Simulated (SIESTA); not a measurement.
Cd3Pt2, 5 atoms in the cell. The cell holds a slab with vacuum, 5 atoms: a = 2.985 Å, b = 2.985 Å, c = 22.692 Å, α = 90.00°, β = 90.00°, γ = 90.00°. 

```yaml
Program: SIESTA 5.4.2
Task: single point
Functional: PBE
Potentials_or_basis: PseudoDojo 0.4 standard (PBE files)
Basis: DZP (energy shift 0.003 Ry; two zetas on semicore shells)
Grid_cutoff: 800 Ry
Energy_shift: 0.003 Ry
k_mesh: 9 × 9 × 1
Occupations: fermi-dirac, width 0.05 eV
Spin: no spin polarisation
dipole_correction: yes
```

Potentials or basis: PseudoDojo 0.4 standard (PBE files), DZP (energy shift 0.003 Ry; two zetas on semicore shells).

Command:

```console
$ siesta Cd3Pt2.fdf > Cd3Pt2.out 2>&1
```

Hardware: 1 thread of Arm Neoverse V2, with other jobs on the host.

Q: How long does it take, and how much memory?

A: It took 74 s on 1 thread of Arm Neoverse V2 (shared host), peak memory 0.5 GiB. Counts: scf iterations 11, k points 41, bands 115.
